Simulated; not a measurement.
**What a change of settings does: CdAg**

First run: DFT, PBE, all-electron PAW with datasets made for the crystal, scalar-relativistic.

Command: `dft run input.yaml --threads 1 --pin off --max-ram 2048MiB --backend cpu --events-out ev --progress --plain --runs-dir out` It took 16 s on 1 thread of Arm Neoverse V2, with other jobs on the host, peak memory 0.59 GiB.

```yaml
crystal:
  lattice:
    - [3.33, 0.0, 0.0]
    - [0.0, 3.33, 0.0]
    - [0.0, 0.0, 3.33]
  atoms:
    - { symbol: Cd, position: [0.525, 0.525, 0.525] }
    - { symbol: Ag, position: [-0.025, -0.025, -0.025] }
kpoints:
  mp_grid: { grid: [9, 9, 9] }
scf:
  occupations: { method: fermi_dirac, width: 0.05 }
hamiltonian:
  xc: pbe
  pseudopotentials: { kind: all_electron, datasets: crystal }
output:
  forces: true
  stress: true
  eigenvalues: true
  efg: { contact_densities: true }
```

The cell is entry 9008796 of the Crystallography Open Database, unrelaxed.

This run: one bond, the shortest of the undistorted cell, set to 3.172 Å.

It converges in 8 SCF iterations at a pressure of 7.68 GPa, largest force 1.409 eV/Å.

The input is then changed:

```diff
   pseudopotentials: { kind: all_electron, datasets: crystal }
+  dispersion: d3bjatm
 output:
```

What does the second run give?

It converges in 8 SCF iterations at a pressure of 3.92 GPa, largest force 1.403 eV/Å. Results part of its log:
```
SCF 1 converged in 8 iterations: F = -296892.604978 eV  dr2 = 3.41e-8
  Residual-converged pass: ⟨swp⟩=4.0  Hψ=3713  notcnv=0  max |occ|·‖R‖ = 5.1e-6 eV (tolerance 5.3e-6 eV)  dr2=3.91e-8  dr2_onsite=4.90e-8  max |Δocc| = 9.5e-11
  greatest PAW one-centre occupation: 0.950 electrons in one spin orbital (limit 2), on the Cd atom at site 0 (counted from 0), in its partial waves of l = 2
SCF converged after 8 iterations
Free energy (F): -296892.604978 eV
Harris-Foulkes:  -296892.604978 eV  (|F-HF|=1.03e-8)
Internal energy: -296892.599937 eV  (E = F + TS)
E sigma→0 (E₀):  -296892.602457 eV
Entropy (-TS):   -0.005042 eV (-2.521 meV/atom)
Past the cutoff: the bands carry plane waves up to 1.75 times it, of which those up to 1.5 times it add -0.000310 eV an atom, each by itself; the spheres take 0.000448 eV an atom off the energy for waves past 1.75 times it
By the cutoff:   a pressure is off by up to 0.009 GPa (1.2 times the spheres' own share and the shells' term, over an atom's volume, and 0.004 GPa: a bound that held against runs at twice the plane waves)
Past the cutoffs: a stress includes 0.0033 GPa for waves and charges beyond them, in addition to the slope of what the spheres take
In the spheres:  the bands' charges fall short by 8.8e-8 e at most (sound up to 1e-3), those of shells solved beside the bands by 4.7e-7 e (sound up to 5e-4)
Fermi energy:    18.270339 eV
--- Per-component energies (eV) ---
  E_band       = 268.171816
  E_kinetic    = 320.775964
  E_local      = -4502.240819  (includes V_loc(G=0)·N_el)
  E_nonlocal   = 597.087917
  E_hartree    = 2273.119452
  E_xc         = -135.419141
[... lines left out ...]
  The terms above E_closure are by the made datasets' own strengths, without shells solved beside the bands.
--- Forces (eV/Å), atoms counted from 1 ---
  atom   1  Cd    -0.81000188    -0.81000188    -0.81000188
  atom   2  Ag     0.81003051     0.81003051     0.81003051
  max |Σ_I F_I| component: 2.86e-5 eV/Å
--- Stress (GPa, compression-positive) ---
        3.922221       2.232337       2.232337
        2.232337       3.922221       2.232337
        2.232337       2.232337       3.922221
  P = ⅓ Tr σ = 3.9222 GPa (39.222 kbar)
  It holds what live shells' own plane waves past their cutoff add
--- PAW observables at the nuclei: V_zz in 10²¹ V/m², potentials from the cell's mean, atoms counted from 1 ---
  atom   1  Cd V_zz =    -0.359132   η = 0.0000   by run symmetry: allowed
            electrostatic potential = -7712.846479 V   contact ρ = 1035914.916303 e/Å³
  atom   2  Ag V_zz =    -0.066112   η = 0.0000   by run symmetry: allowed
            electrostatic potential = -7481.954880 V   contact ρ = 948422.273669 e/Å³
--- Band table (eV; the first three rows and the last of 85) ---
  k-point 0: bands = ["8.6874", "8.6874", "9.2950", "9.3815", "9.4377", "9.4377", "12.8976", "12.8976", "13.7699", "13.7699", "13.8427", "23.3004", "23.3393", "23.3393"]
  k-point 1: bands = ["8.7073", "8.7507", "9.2958", "9.4180", "9.4379", "9.5667", "12.8742", "12.9393", "13.7045", "13.7175", "13.8008", "21.9076", "23.6424", "23.6502"]
  k-point 2: bands = ["8.7595", "8.9029", "9.2734", "9.3667", "9.4486", "10.1371", "12.8198", "13.0495", "13.5349", "13.5426", "13.7608", "19.5516", "24.5311", "24.5606"]
  k-point 84: bands = ["8.8974", "8.9307", "8.9515", "9.7628", "9.7662", "12.3042", "12.4088", "12.4301", "14.0170", "14.0227", "19.7689", "20.7716", "21.4517", "21.4775"]
```
